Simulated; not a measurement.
# AsRu (Pnma): notebook

One crystal, AsRu, is run at these levels: PBEsol; tasks: relaxation of cell and atoms.

Program: an electronic-structure code. These are calculated values, not measurements. Logs are shortened: lines on timing, memory, paths and dates and some standing lists are left out, and cuts for length are marked.

### Step 1. Starting point

Symmetry: Pnma, No. 62, orthorhombic system. The conventional cell has a = 5.732 Å, b = 3.343 Å, c = 6.369 Å, α = 90.00°, β = 90.00°, γ = 90.00°. Around Ru (site symmetry m) lie 6 As at 2.44 to 2.60 Å. As (site symmetry m) has 6 Ru at 2.44 to 2.60 Å as nearest neighbours.

The cell is a database's computed one.

### Step 2. Relaxation of cell and atoms, PBEsol, target pressure 20 GPa, at which the enthalpy is minimised

Contents of input.yaml:

```yaml
crystal:
  lattice:
    - [5.7315034, 0.0, 0.0]
    - [0.0, 3.34277818, 0.0]
    - [0.0, 0.0, 6.36869092]
  atoms:
    - { symbol: Ru, position: [0.00542911, 0.75, 0.20446356] }
    - { symbol: Ru, position: [0.99457089, 0.25, 0.79553644] }
    - { symbol: Ru, position: [0.50542911, 0.75, 0.29553644] }
    - { symbol: Ru, position: [0.49457089, 0.25, 0.70446356] }
    - { symbol: As, position: [0.80377985, 0.75, 0.56990481] }
    - { symbol: As, position: [0.19622015, 0.25, 0.43009519] }
    - { symbol: As, position: [0.30377985, 0.75, 0.93009519] }
    - { symbol: As, position: [0.69622015, 0.25, 0.06990481] }
hamiltonian:
  xc: pbesol
  pseudopotentials: { kind: paw }
kpoints:
  mp_grid: { grid: [5, 8, 4] }
scf:
  occupations: { method: fermi_dirac, width: 0.05 }
output:
  forces: true
  stress: true
  eigenvalues: true
relax:
  f_tol: 0.01
  max_steps: 40
  cell: { stress_tol: 0.05, p_target: 20.0 }
```

Potentials or basis: built-in PAW.

Launch:

```
$ dft run input.yaml --threads 4 --pin off --max-ram 11264MiB --backend cpu --events-out ev --progress --plain --runs-dir out
```

Log:

```text
Warning: RAYON_NUM_THREADS=4 ignored (pool sized by the plan → 4); use --threads N
Engine: dft, aarch64-unknown-linux-gnu
Pseudopotentials: kind: paw
Pseudopotential: Ru, paw, valence charge 16, recommended cutoff 420 eV (normal), Ru.paw
Pseudopotential: As, paw, valence charge 15, recommended cutoff 420 eV (normal), As.paw
Functional definition: PBEsol
  exchange = pbesol_x
  correlation = pbesol_c
Crystal: 8 atoms, lattice volume = 122.019 Å³
Basis set: ecut = 420 eV, 2401 PW (Γ), exchange–correlation on 80×48×90 points (8 copies of the dense FFT grid, shifted against one another)
Bands: 75, of which v1, the nominal top of the filled ones, is band 62 counted from 1 (61 counted from 0)
Symmetry: 8 space group operations
Space group: Pnma (ITA 62), of the structure as read, at distance tolerance 5.0e-5 Å
k-points: 45 of 160
Non-local potential: Ru, projectors of the file, l = 0: 3, l = 1: 2, l = 2: 2, l = 3: 1
Non-local potential: As, projectors of the file, l = 0: 2, l = 1: 2, l = 2: 3, l = 3: 1
PAW form: soft (Blöchl's): semilocal exchange-correlation on the pseudo side does not see the compensation charge
PAW frozen core: Ru, regenerated for the run's functional, and the local potential with it (the file was generated under x = pbe(κ = 0.804, μ = 0.2195149727645171), c = pbe(β = 0.06672455060314922))
PAW frozen core: As, regenerated for the run's functional, and the local potential with it (the file was generated under x = pbe(κ = 0.804, μ = 0.2195149727645171), c = pbe(β = 0.06672455060314922))
PAW one-centre angular grid: Ru, 590 points (default); XC on 64 Gauss nodes
PAW one-centre angular grid: As, 590 points (default); XC on 64 Gauss nodes
Initial density: superposition of atomic densities (neutral atoms: chi_scale 0, normalization atom), corrected by the library's trained network
Initial wavefunctions: pseudopotential atomic-orbital guess
Functional: x = pbesol(κ = 0.804, μ = 0.12345679012345678), c = pbesol(β = 0.046)
SCF iter   1: F=—  HF=-42520.300491 eV  |F-HF|=—  |Δ(HF+E_count)|=         —  Δρ=6.75e-3  dr2=2.81e-2  ethr=1.77e-3  ⟨swp⟩=5.4  Hψ=11299  notcnv=0  defer=13
preconditioner: auto → Kerker (q_TF=auto, 2.736 Å⁻¹)  [metal: Δε(μ)=0.012 eV  Ē_g=7.944 eV  σ=0.050 eV  W_gap=0.06  n_scr=42 (ndim 8)  ℏωp=24.2 eV  f_vac=0.000  D(μ)=6.88/eV (n_scr^D=72)]
SCF iter   2: F=—  HF=-42520.294951 eV  |F-HF|=—  |Δ(HF+E_count)|=   5.54e-3  Δρ=3.30e-3  dr2=7.21e-3  ethr=2.27e-5  ⟨swp⟩=2.9  Hψ=7158  notcnv=0  defer=117
SCF iter   3: F=—  HF=-42520.293465 eV  |F-HF|=—  |Δ(HF+E_count)|=   1.49e-3  Δρ=8.17e-4  dr2=9.16e-4  ethr=5.81e-6  ⟨swp⟩=2.2  Hψ=4570  notcnv=0  defer=117
SCF iter   4: F=—  HF=-42520.293297 eV  |F-HF|=—  |Δ(HF+E_count)|=   1.67e-4  Δρ=3.41e-4  dr2=2.08e-4  ethr=7.39e-7  ⟨swp⟩=2.0  Hψ=4725  notcnv=0  defer=117
SCF iter   5: F=—  HF=-42520.293246 eV  |F-HF|=—  |Δ(HF+E_count)|=   5.14e-5  Δρ=7.80e-5  dr2=6.04e-6  ethr=1.68e-7  ⟨swp⟩=2.0  Hψ=4304  notcnv=0  defer=117
SCF iter   6: F=—  HF=-42520.293288 eV  |F-HF|=—  |Δ(HF+E_count)|=   4.25e-5  Δρ=1.84e-5  dr2=4.97e-7  ethr=4.87e-9  ⟨swp⟩=2.4  Hψ=5522  notcnv=0  defer=117
SCF iter   7: F=-42520.293288 eV  HF=-42520.293288 eV  |F-HF|=6.66e-9  |Δ(HF+E_count)|=   2.10e-9  Δρ=5.41e-6  dr2=3.55e-8  ethr=8.06e-11  ⟨swp⟩=8.5  Hψ=13508  notcnv=0
SCF 1 converged in 7 iterations: F = -42520.293288 eV  dr2 = 3.55e-8
[... 75 lines left out ...]
relax step   7: F+E_penalty+E_count = -42519.79417442 eV  Δ(F+E_penalty+E_count) = +3.700e-3 eV  max|allowed force component| = 1.839e-3 eV/Å  Δτ_max = 0.0000 Å  P = +20.013 GPa  Ω = 109.539 Å³  stress off target by 1.86e-2 GPa  SCF on the basis re-selected at this cell (its energy is not comparable with the rows above)  (6 SCF iters)
basis re-selected at this cell: Δ(F+E_penalty+E_count) = +3.700e-3 eV, ΔP = +0.018 GPa vs the last step (what re-selecting the basis moved, of the pressure what is left beyond the Pulay correction that the steps carried, after the strain that the cell walked since its last selection, with what the two solves' SCF thresholds leave and, on support functions, any second-order correction that the steps lacked; it is no measure of the basis error at this ecutwfc). This SCF's stress stands 1.86e-2 GPa from its target on what of the cell is left free (relax.cell.stress_tol is 5.00e-2 GPa) and its largest allowed force component is 1.84e-3 eV/Å (relax.f_tol is 1.00e-2 eV/Å): within both
SCF converged after 6 iterations
Free energy (F): -42519.794174 eV
Harris-Foulkes:  -42519.794174 eV  (|F-HF|=7.28e-12)
Internal energy: -42519.755600 eV  (E = F + TS)
E sigma→0 (E₀):  -42519.774887 eV
Entropy (-TS):   -0.038574 eV (-4.822 meV/atom)
Fermi energy:    21.172383 eV
--- Per-component energies (eV) ---
  E_band       = -727.125898
  E_kinetic    = 2511.824705
  E_local      = -10201.345370  (includes V_loc(G=0)·N_el)
  E_nonlocal   = -1274.168235
  E_hartree    = 4757.026901
  E_xc         = -1086.476219
  E_vxc        = -1290.496377  (∫ρ·V_xc dr)
  E_paw        = -20784.436278  (= ΣΔE_a)
  E_vpaw       = 13.005902  (= ΣTr[D̂ρ^β])
  E_aug_tail   = -0.000787  (compensation charges beyond the density's cutoff)
  E_ewald      = -16447.059215
  E_core_change = 4.878899  (= ΣΔE_core)
  E_smearing   = -0.038574  (= −TS)
  E_closure    = 0.000000  (closes the sum)
  Σ components = -42519.794174   (vs F -42519.794174, Δ=0.00e0)
--- Forces (eV/Å), atoms counted from 1 ---
  atom   1  Ru    -0.00092476    -0.00000000     0.00074002
  atom   2  Ru     0.00092476     0.00000000    -0.00074002
  atom   3  Ru    -0.00092476     0.00000000    -0.00074002
  atom   4  Ru     0.00092476    -0.00000000     0.00074002
  atom   5  As    -0.00164755    -0.00000000     0.00183906
  atom   6  As     0.00164755     0.00000000    -0.00183906
  atom   7  As    -0.00164755     0.00000000    -0.00183906
  atom   8  As     0.00164755    -0.00000000     0.00183906
  max |Σ_I F_I| component: 0.00e0 eV/Å
--- Stress (GPa, compression-positive) ---
       20.018623      -0.000000       0.000000
       -0.000000      20.002053      -0.000000
        0.000000      -0.000000      20.018600
  P = ⅓ Tr σ = 20.0131 GPa (200.131 kbar)
--- Band table (eV; the first three rows and the last of 45) ---
  k-point 0: bands = ["-51.6513", "-51.6321", "-51.6227", "-51.6043", "-22.0375", "-22.0128", "-21.8368", "-21.8355", "-21.7415", "-21.6774", "-21.6684", "-21.6669", "-21.6385", "-21.6308", "-21.6209", "-21.5869", "-15.5290", "-15.5241", "-15.5190", "-15.5129", "-15.5038", "-15.5030", "-15.4826", "-15.4820", "-15.4625", "-15.4570", "-15.4551", "-15.4535", "-15.4533", "-15.4528", "-15.4526", "-15.4485", "-15.4429", "-15.4362", "-15.4329", "-15.4290", "5.6162", "7.5262", "8.6551", "9.3923", "12.9627", "13.2636", "14.9774", "15.3792", "15.9072", "16.0349", "16.3326", "16.3845", "16.6579", "16.8053", "17.6221", "18.1886", "18.3806", "18.4016", "18.4408", "18.6387", "19.1318", "19.6584", "20.1058", "20.1237", "20.2384", "20.5108", "20.7433", "21.3137", "22.2563", "23.1441", "23.7362", "24.0216", "24.1585", "25.5090", "26.0679", "26.6518", "27.6378", "27.7811", "27.8980"]
  k-point 1: bands = ["-51.6495", "-51.6373", "-51.6176", "-51.6060", "-22.0338", "-22.0162", "-21.8349", "-21.8339", "-21.7354", "-21.6949", "-21.6643", "-21.6568", "-21.6465", "-21.6351", "-21.6120", "-21.5903", "-15.5282", "-15.5248", "-15.5182", "-15.5139", "-15.5035", "-15.5029", "-15.4826", "-15.4822", "-15.4610", "-15.4570", "-15.4558", "-15.4532", "-15.4529", "-15.4529", "-15.4529", "-15.4518", "-15.4410", "-15.4372", "-15.4318", "-15.4292", "5.8297", "7.1310", "8.8279", "9.3094", "12.7524", "14.2804", "14.3086", "15.3403", "15.7073", "16.2989", "16.4726", "16.5553", "16.7118", "16.8327", "17.2650", "18.0788", "18.3793", "18.4535", "18.4680", "18.8289", "18.9902", "19.0817", "19.5551", "20.0144", "20.0293", "20.3168", "21.6228", "21.8857", "22.5669", "22.9537", "23.7627", "24.0466", "24.3708", "25.4112", "25.7876", "27.2866", "27.3309", "28.3080", "28.4128"]
  k-point 2: bands = ["-51.6444", "-51.6444", "-51.6108", "-51.6108", "-22.0248", "-22.0248", "-21.8326", "-21.8326", "-21.7181", "-21.7181", "-21.6571", "-21.6571", "-21.6450", "-21.6450", "-21.5995", "-21.5995", "-15.5264", "-15.5264", "-15.5161", "-15.5161", "-15.5030", "-15.5030", "-15.4825", "-15.4825", "-15.4570", "-15.4570", "-15.4566", "-15.4566", "-15.4531", "-15.4531", "-15.4528", "-15.4528", "-15.4389", "-15.4389", "-15.4302", "-15.4302", "6.4075", "6.4075", "9.0969", "9.0969", "13.2779", "13.2779", "15.3474", "15.3474", "15.9313", "15.9313", "16.5873", "16.5873", "16.7109", "16.7109", "17.4219", "17.4219", "18.3834", "18.3834", "18.7891", "18.7891", "18.9558", "18.9558", "19.2864", "19.2864", "20.1794", "20.1794", "22.3728", "22.3728", "23.0886", "23.0886", "23.2616", "23.2616", "25.3673", "25.3673", "26.4918", "26.4918", "28.0315", "28.0315", "28.5049"]
  k-point 44: bands = ["-51.6228", "-51.6228", "-51.6142", "-51.6142", "-21.9164", "-21.9164", "-21.8476", "-21.8476", "-21.8067", "-21.8067", "-21.7766", "-21.7766", "-21.6832", "-21.6832", "-21.6703", "-21.6703", "-15.5175", "-15.5175", "-15.5169", "-15.5169", "-15.4845", "-15.4845", "-15.4843", "-15.4843", "-15.4596", "-15.4596", "-15.4585", "-15.4585", "-15.4469", "-15.4469", "-15.4447", "-15.4447", "-15.4325", "-15.4325", "-15.4315", "-15.4315", "8.8089", "8.8089", "9.0653", "9.0653", "13.2050", "13.2050", "13.7529", "13.7529", "15.7575", "15.7575", "16.1771", "16.1771", "16.5373", "16.5373", "16.6292", "16.6292", "18.1029", "18.1029", "18.4059", "18.4059", "19.6257", "19.6257", "19.8573", "19.8573", "21.1891", "21.1891", "21.2453", "21.2453", "23.1458", "23.1458", "23.8567", "23.8567", "24.7785", "24.7785", "24.8660", "24.8660", "26.1785", "26.1785", "27.1615"]
--- Relaxed structure (6 steps of the walk, 6 accepted, 1 SCFs on fresh bases) ---
  F+E_penalty+E_count = -42519.79417442 eV   max|allowed force component| = 1.839e-3 eV/Å   (the final SCF, on the basis selected at the relaxed cell)
  cell:  # Å, volume = 109.5388 Å³
    - [5.61434003431929, -2.0029777312610843e-33, 3.115743137517242e-33]
    - [-1.1681944138924275e-33, 3.1207837499785915, -1.5728754499767835e-17]
    - [3.462129156018361e-33, -2.9966563909299107e-17, 6.251807071608092]
  atoms:
    - { symbol: Ru, position: [-0.0047485308377574415, 0.7499999999999999, 0.20094913366025488] }
    - { symbol: Ru, position: [1.0047485308377573, 0.24999999999999997, 0.7990508663397452] }
    - { symbol: Ru, position: [0.49525146916224266, 0.7499999999999999, 0.29905086633974515] }
    - { symbol: Ru, position: [0.5047485308377572, 0.24999999999999997, 0.7009491336602548] }
    - { symbol: As, position: [0.8069946355424656, 0.7499999999999999, 0.5620838454012582] }
    - { symbol: As, position: [0.19300536445753408, 0.24999999999999997, 0.4379161545987418] }
    - { symbol: As, position: [0.30699463554246587, 0.7499999999999999, 0.9379161545987419] }
    - { symbol: As, position: [0.6930053644575341, 0.24999999999999997, 0.062083845401258164] }
```

It took 55 s on 4 threads of Arm Neoverse V1, shared host; peak memory 0.72 GiB.

What came out:

* Free energy: -42519.7942 eV
* Relaxed volume: 13.69 Å³/atom
* Relaxed cell: a = 5.614 Å, b = 3.121 Å, c = 6.252 Å, α = 90.00°, β = 90.00°, γ = 90.00°
* Space group after relaxing (to 0.05 Å): Pnma (No. 62)
* Energy change on relaxing (the enthalpy is what falls): +62.4 meV/atom
* Ionic steps: 7
* Pressure after relaxing: 20.0 GPa
* Band gap on the k mesh: none (metal or under the smearing width)

Forces on the atoms (eV/Å):
```
Ru  -0.001  0.000  0.001
Ru   0.001  0.000 -0.001
Ru  -0.001  0.000 -0.001
Ru   0.001  0.000  0.001
As  -0.002  0.000  0.002
As   0.002  0.000 -0.002
As  -0.002  0.000 -0.002
As   0.002  0.000  0.002
```

The path:
| step | energy change (eV) | largest force (eV/Å) | volume (Å³) |
| --- | --- | --- | --- |
| 1 | 0.0000 | 0.1449 | 122.02 |
| 2 | 0.8922 | 0.3327 | 107.38 |
| 3 | 0.4293 | 0.1865 | 110.27 |
| 4 | 0.5119 | 0.0949 | 109.44 |
| 5 | 0.4983 | 0.0299 | 109.52 |
| 6 | 0.4954 | 0.0025 | 109.54 |
| 7 | 0.4991 | 0.0025 | 109.54 |

Final structure:
```cif
data_structure
_symmetry_space_group_name_H-M 'P 1'
_symmetry_Int_Tables_number 1
_cell_length_a 5.6143
_cell_length_b 3.1208
_cell_length_c 6.2518
_cell_angle_alpha 90.000
_cell_angle_beta 90.000
_cell_angle_gamma 90.000
_cell_volume 109.54
loop_
_atom_site_label
_atom_site_type_symbol
_atom_site_fract_x
_atom_site_fract_y
_atom_site_fract_z
_atom_site_occupancy
Ru1 Ru 0.99525 0.75000 0.20095 1
Ru2 Ru 0.00475 0.25000 0.79905 1
Ru3 Ru 0.49525 0.75000 0.29905 1
Ru4 Ru 0.50475 0.25000 0.70095 1
As1 As 0.80699 0.75000 0.56208 1
As2 As 0.19301 0.25000 0.43792 1
As3 As 0.30699 0.75000 0.93792 1
As4 As 0.69301 0.25000 0.06208 1
```

Caveat: the plane-wave basis is chosen anew once the cell has moved, so the energies of steps on either side of that aren't comparable; the PAW data sets come from PBE, with cores solved anew for the run's functional, which leaves a small shift of forces and pressure.

### Step 3. Relaxation of cell and atoms, PBEsol, target pressure 30 GPa, at which the enthalpy is minimised

input.yaml: that of step 2 with these lines changed.

```diff
@@ -28,2 +28,2 @@
   max_steps: 40
-  cell: { stress_tol: 0.05, p_target: 20.0 }
+  cell: { stress_tol: 0.05, p_target: 30.0 }
```

Potentials or basis: built-in PAW.

Launch:

```
$ dft run input.yaml --threads 4 --pin off --max-ram 11264MiB --backend cpu --events-out ev --progress --plain --runs-dir out
```

Run time: 67 s. Hardware: 4 threads of Arm Neoverse V1, shared host; peak memory 0.72 GiB.

It converged, with:

| Item | Value |
| --- | --- |
| Free energy | -42519.2524 eV |
| Relaxed volume | 13.26 Å³/atom |
| Relaxed cell | a = 5.581 Å, b = 3.061 Å, c = 6.209 Å, α = 90.00°, β = 90.00°, γ = 90.00° |
| Space group after relaxing (to 0.05 Å) | Pnma (No. 62) |
| Energy change on relaxing (the enthalpy is what falls) | +130.1 meV/atom |
| Ionic steps | 9 |
| Pressure after relaxing | 30.0 GPa |
| Largest force after relaxing | 0.003 eV/Å |
| Band gap on the k mesh | none (metal or under the smearing width) |

Forces in eV/Å, atoms in the order of the input:
```
Ru   0.000  0.000 -0.003
Ru   0.000  0.000  0.003
Ru   0.000  0.000  0.003
Ru   0.000  0.000 -0.003
As  -0.003  0.000 -0.001
As   0.003  0.000  0.001
As  -0.003  0.000  0.001
As   0.003  0.000 -0.001
```

The path:
| step | energy change (eV) | largest force (eV/Å) | volume (Å³) |
| --- | --- | --- | --- |
| 1 | 0.0000 | 0.1449 | 122.02 |
| 2 | 1.0822 | 0.4091 | 106.49 |
| 3 | 1.0107 | 0.2358 | 106.37 |
| 4 | 1.1477 | 0.2025 | 105.60 |
| 5 | 1.0261 | 0.0629 | 106.11 |
| 6 | 1.0308 | 0.0218 | 106.08 |
| 7 | 1.0391 | 0.0018 | 106.03 |
| 8 | 1.0359 | 0.0030 | 106.05 |
| 9 | 1.0409 | 0.0031 | 106.05 |

Final structure:
```cif
data_structure
_symmetry_space_group_name_H-M 'P 1'
_symmetry_Int_Tables_number 1
_cell_length_a 5.5808
_cell_length_b 3.0606
_cell_length_c 6.2088
_cell_angle_alpha 90.000
_cell_angle_beta 90.000
_cell_angle_gamma 90.000
_cell_volume 106.05
loop_
_atom_site_label
_atom_site_type_symbol
_atom_site_fract_x
_atom_site_fract_y
_atom_site_fract_z
_atom_site_occupancy
Ru1 Ru 0.99437 0.75000 0.20015 1
Ru2 Ru 0.00563 0.25000 0.79985 1
Ru3 Ru 0.49437 0.75000 0.29985 1
Ru4 Ru 0.50563 0.25000 0.70015 1
As1 As 0.80802 0.75000 0.56024 1
As2 As 0.19198 0.25000 0.43976 1
As3 As 0.30802 0.75000 0.93976 1
As4 As 0.69198 0.25000 0.06024 1
```

Levels at points of the mesh, in eV from the Fermi level:
| k point | band 59 | band 60 | band 61 | band 62 | band 63 | band 64 | band 65 | band 66 |
| --- | --- | --- | --- | --- | --- | --- | --- | --- |
| (0.00, 0.00, 0.00) | -1.13 | -1.09 | -0.98 | -0.76 | -0.38 | -0.02 | 1.11 | 1.93 |
| (0.00, 0.00, -0.50) | -2.07 | -2.07 | -1.07 | -1.07 | 1.15 | 1.15 | 1.97 | 1.97 |
| (0.00, -0.50, 0.00) | -1.57 | -1.57 | 0.15 | 0.15 | 0.27 | 0.27 | 1.20 | 1.20 |
| (0.00, -0.50, -0.50) | -1.61 | -1.61 | -0.07 | -0.07 | 0.31 | 0.31 | 1.04 | 1.04 |

Caveat: the plane-wave basis is chosen anew once the cell has moved, so the energies of steps on either side of that aren't comparable; the PAW data sets come from PBE, with cores solved anew for the run's functional, which leaves a small shift of forces and pressure.
